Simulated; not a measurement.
## SrMn₂As₂

The computed numbers are results of PBE, scalar-relativistic (collinear spin) in a plane-wave PAW code at 420 eV, 8×8×4 k-mesh, Gaussian smearing of 0.05 eV; PAW files: the program's generated set soft_2.

```cif
data_structure
_symmetry_space_group_name_H-M 'P 1'
_symmetry_Int_Tables_number 1
_cell_length_a 4.0422
_cell_length_b 4.0422
_cell_length_c 7.3473
_cell_angle_alpha 90.000
_cell_angle_beta 90.000
_cell_angle_gamma 120.000
_cell_volume 103.97
loop_
_atom_site_label
_atom_site_type_symbol
_atom_site_fract_x
_atom_site_fract_y
_atom_site_fract_z
_atom_site_occupancy
As1 As 0.66667 0.33333 0.71669 1
As2 As 0.33333 0.66667 0.28331 1
Mn1 Mn 0.66667 0.33333 0.38872 1
Mn2 Mn 0.33333 0.66667 0.61128 1
Sr1 Sr 0.00000 0.00000 0.00000 1
```

The chain of runs began from a structure of the Materials Project database, expanded in volume; all values here are this work's own. Such entries can be computed or ordered models and not known phases.

The geometry is fixed. Moments are started on Mn in several ways. Signs follow the order of those atoms. q is the propagation vector of an order in a doubled cell, in units of this cell's reciprocal vectors; doubled cells take an equivalent mesh or are counted from a ferromagnetic run in the same cell, unless said otherwise. Energies count from the first row, the state in which the cell was relaxed.

The starts:
- ferromagnetic
- no spin polarisation
- antiferromagnetic in the cell, signs +-
- antiparallel, q = (0, 0, 1/2), signs ++--
- antiparallel, q = (0, 1/2, 0), signs ++--
- antiparallel, q = (0, 1/2, 1/2), signs ++--
- small parallel moments

(1) Which start ends lowest, and how far above it lies the solution without spin polarisation?

Answer:

(1) Lowest: antiferromagnetic in the cell, signs +-. Without spin polarisation the energy is 304 meV/atom higher.

| start | largest typed moment (μB) | ΔE (meV/atom) | gap on the mesh (eV) | P (GPa) | final spin moments (μB) |
| --- | --- | --- | --- | --- | --- |
| ferromagnetic | 3.50 | 0.0 | metal | 0.0 | As -0.09; Mn 2.59 |
| no spin polarisation | 0.00 | 210.7 | metal | -6.5 | none |
| antiferromagnetic in the cell, signs +- | 3.50 | -93.8 | metal | 4.4 | Mn 3.23, -3.23 |
| antiparallel, q = (0, 0, 1/2), signs ++-- | 3.50 | -10.9 | metal | 0.3 | As -0.09, 0.09; Mn 2.63, -2.63 |
| antiparallel, q = (0, 1/2, 0), signs ++-- | 3.50 | -20.8 | metal | 3.7 | Mn 3.06, -3.06 |
| antiparallel, q = (0, 1/2, 1/2), signs ++-- | 3.50 | -26.8 | metal | 3.4 | Mn 3.04, -3.04 |
| small parallel moments | 0.50 | 0.0 | metal | 0.0 | As -0.09; Mn 2.59 |

The program noted a lower state or an instability beside: ferromagnetic; antiparallel, q = (0, 0, 1/2), signs ++--; antiparallel, q = (0, 1/2, 0), signs ++--; antiparallel, q = (0, 1/2, 1/2), signs ++--; small parallel moments. The lower rows of the table may be what it saw.

The doubled cells keep the moments of one cell parallel, so none builds on the lowest order.

The atoms aren't at rest in: no spin polarisation (forces up to 1.09 eV/Å); antiferromagnetic in the cell, signs +- (forces up to 0.33 eV/Å); antiparallel, q = (0, 0, 1/2), signs ++-- (forces up to 0.12 eV/Å); antiparallel, q = (0, 1/2, 0), signs ++-- (forces up to 0.49 eV/Å); antiparallel, q = (0, 1/2, 1/2), signs ++-- (forces up to 0.41 eV/Å), so relaxing would lower these rows.

The cell was relaxed in the state of the first row, and its shape doesn't suit: antiferromagnetic in the cell, signs +- (uneven stress of 3.0 GPa).

Without spin polarisation the pressure is 11.0 GPa lower than in the lowest state, so the magnetic solution wants the larger cell.

Relaxed again in its lowest state, the crystal takes 22.48 Å³/atom against the 20.79 of these rows, with moments up to 3.55 μB, and lies 131 meV/atom under the first row.

Without a U such compounds often come out with 3d moments too small and a gap closed that the real crystal has.

Only orders that fit these small cells were tried, so the real crystal's order may be another.

Site moments are of spin, integrated over atomic spheres.

The open shells may stand above their lowest state.

Timing: 8 of the runs behind this (inputs of 5 to 10 atoms) took 2.1 s to 1.8 min of wall time each (median 23 s), on 4 threads of Arm Neoverse V2. Among them: PBE single point (6 runs, 5 to 10 atoms), 2.1 s to 1.8 min each; PBE cell relaxation (5 atoms), 29 s. Launch command: `dft run input.yaml --threads 4 --pin off --max-ram 7168MiB --backend cpu --events-out ev --progress --plain --runs-dir out`. This isn't a like-for-like benchmark. The hosts were shared, so the times are rough. The program was a development build.
